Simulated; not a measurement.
# Calculated with an electronic-structure code: EuSi$_{2}$, settings compared

Input:

```yaml
crystal:
  lattice:
    - [-2.14706083, 2.14706083, 6.80933557]
    - [2.14706083, -2.14706083, 6.80933557]
    - [2.14706083, 2.14706083, -6.80933557]
  atoms:
    - { symbol: Eu, position: [0.0, 0.0, 0.0], spin: 6.6 }
    - { symbol: Eu, position: [0.75, 0.25, 0.5], spin: -6.6 }
    - { symbol: Si, position: [0.414, 0.414, 0.0] }
    - { symbol: Si, position: [0.164, 0.664, 0.5] }
    - { symbol: Si, position: [0.336, 0.836, 0.5] }
    - { symbol: Si, position: [0.586, 0.586, 0.0] }
kpoints:
  mp_grid: { grid: [6, 6, 6], shift: [0, 0, 0] }
magnetization:
  spin_polarized: true
scf:
  occupations: { method: fermi_dirac }
hamiltonian:
  pseudopotentials: { kind: paw }
  xc: pbe
basis:
  ecutwfc: 420
output:
  forces: true
  stress: true
  eigenvalues: true
  write_density: true
  write_potential: true
  elf: true
  volumetric_format: npy
```

Launch command:

```bash
dft run input.yaml --threads 1 --pin off --max-ram 2560MiB --backend cpu --events-out ev --progress --plain --runs-dir out
```

Origin of the cell: a database entry, scaled a little.

The smearing width isn't typed, so it takes its default of 0.1 eV.

Output of this run (shortened):

```
SCF iter   1: F=—  HF=-20078.616094 eV  Δρ=2.22e-2  dr2=6.59e-1  dr2_m=4.09e-1  M=0.000 μB ∫|m|=13.347 μB
SCF iter   2: F=—  HF=-20078.859879 eV  Δρ=1.59e-2  dr2=3.90e-1  dr2_m=1.99e-1  M=0.000 μB ∫|m|=13.393 μB
SCF iter   3: F=—  HF=-20079.289720 eV  Δρ=7.83e-3  dr2=1.19e-1  dr2_m=3.79e-2  M=-0.000 μB ∫|m|=13.626 μB  defer=122
SCF iter   4: F=—  HF=-20079.440902 eV  Δρ=4.08e-3  dr2=5.88e-2  dr2_m=7.04e-3  M=-0.000 μB ∫|m|=13.704 μB  defer=130
SCF iter   5: F=—  HF=-20079.550306 eV  Δρ=1.13e-3  dr2=5.16e-3  dr2_m=6.36e-4  M=-0.000 μB ∫|m|=13.838 μB  defer=162
[… 2 lines left out …]
SCF iter   8: F=—  HF=-20079.548935 eV  Δρ=8.67e-5  dr2=1.62e-5  dr2_m=3.08e-6  M=0.000 μB ∫|m|=13.837 μB  defer=162
SCF iter   9: F=—  HF=-20079.548926 eV  Δρ=4.02e-5  dr2=2.75e-6  dr2_m=5.20e-7  M=0.000 μB ∫|m|=13.838 μB  defer=162
SCF iter  10: F=—  HF=-20079.548930 eV  Δρ=1.05e-5  dr2=2.07e-7  dr2_m=3.66e-8  M=-0.000 μB ∫|m|=13.838 μB  defer=162
SCF iter  11: F=—  HF=-20079.548930 eV  Δρ=1.67e-6  dr2=7.76e-9  dr2_m=1.00e-9  M=-0.000 μB ∫|m|=13.838 μB  defer=162
SCF iter  12: F=-20079.548930 eV  HF=-20079.548930 eV  Δρ=2.40e-6  dr2=1.56e-8  dr2_m=2.59e-9  M=0.000 μB ∫|m|=13.838 μB
SCF 1 converged in 12 iterations: F = -20079.548930 eV  dr2 = 1.56e-8
SCF converged after 12 iterations
Magnetization: 0.0000 μB (25.0000 up, 25.0000 down)
Absolute magnetization: 13.8388 μB (∫|ρ↑−ρ↓|, with the PAW one-centre terms)
Spin contamination: 6.7771 ħ² per cell (⟨S²⟩ above its minimum at these occupations)
Per-site moments (μB) at R_I (Å): [(6.643025, 1.277966), (-6.642978, 1.277966), (-0.007181, 0.966245), (0.007180, 0.966245), (0.007180, 0.966245), (-0.007181, 0.966245)]
Free energy (F): -20079.548930 eV
Harris-Foulkes:  -20079.548930 eV  (|F-HF|=1.69e-8)
Internal energy: -20079.413329 eV  (E = F + TS)
E sigma→0 (E₀):  -20079.481129 eV
Entropy (-TS):   -0.135601 eV (-22.600 meV/atom)
Fermi energy:    10.892332 eV
--- Per-component energies (eV) ---
  E_band       = 55.149741
  E_kinetic    = 879.323450
  E_local      = -4232.723401  (includes V_loc(G=0)·N_el)
  E_nonlocal   = 1023.225783
  E_hartree    = 1711.993139
  E_xc         = -584.219167
  E_vxc        = -604.594729  (∫ρ·V_xc dr)
  E_paw        = -14812.751359  (= ΣΔE_a)
  E_vpaw       = -434.068314  (= ΣTr[D̂ρ^β])
  E_aug_tail   = 0.000024  (compensation charges beyond the density's cutoff)
  E_ewald      = -4064.261797
  E_smearing   = -0.135601  (= −TS)
  Σ components = -20079.548930   (vs F -20079.548930, Δ=0.00e0)
[… 2 lines left out …]
  atom   2  Eu    -0.000000     0.000000     0.000000
  atom   3  Si     0.000000     0.000000     0.267094
  atom   4  Si    -0.000000     0.000000     0.267082
  atom   5  Si    -0.000000     0.000000    -0.267082
  atom   6  Si     0.000000     0.000000    -0.267094
  max |Σ_I F_I| component: 1.67e-16 eV/Å
--- Stress (GPa, compression-positive) ---
       -0.976213       0.000000       0.000000
        0.000000      -0.976213       0.000000
        0.000000       0.000000      -0.706854
  P = ⅓ Tr σ = -0.8864 GPa (-8.864 kbar)
```

The same input was run again with these changes:

1. `scf.n_extra_bands` default → 32
2. `scf.occupations.width` default → 0.001
3. `hamiltonian.dispersion` default → d4; `scf.convergence.dr2_threshold` default → 1.0e-11; `scf.mixing.preconditioner` default → local_kerker
4. `hamiltonian.hubbard` default → { sites: [{ species: Eu, l: f, u_eff: 3.0 }], double_counting: fll }

| run | end | SCF iterations | P (GPa) | max force component (eV/Å) | gap on mesh (eV) | moment (μB) | ΔE(σ→0) (meV/atom) |
| --- | --- | --- | --- | --- | --- | --- | --- |
| base | converged | 12 | -0.89 | 0.267 | none | 0.00 | 0 |
| 1 | converged | 11 | -0.89 | 0.267 | none | 0.00 | 0.00 |
| 2 | cut by time | 51 | – | – | – | – | – |
| 3 | converged | 14 | -3.51 | 0.265 | none | 0.00 | – |
| 4 | converged | 19 | 0.63 | 0.337 | none | 0.00 | – |

Energies are compared only where functional, datasets, charge and starting cell are the same.

Caveats of the base run: f shells without a U or exact exchange are poorly placed; no spin-orbit coupling, though heavy elements are present; one start, so the magnetic state may not be the lowest; the k mesh is coarse if the cell is a metal.

The base run took 66 s of wall time on 1 CPU thread(s) of a shared host, from the program's own first density.
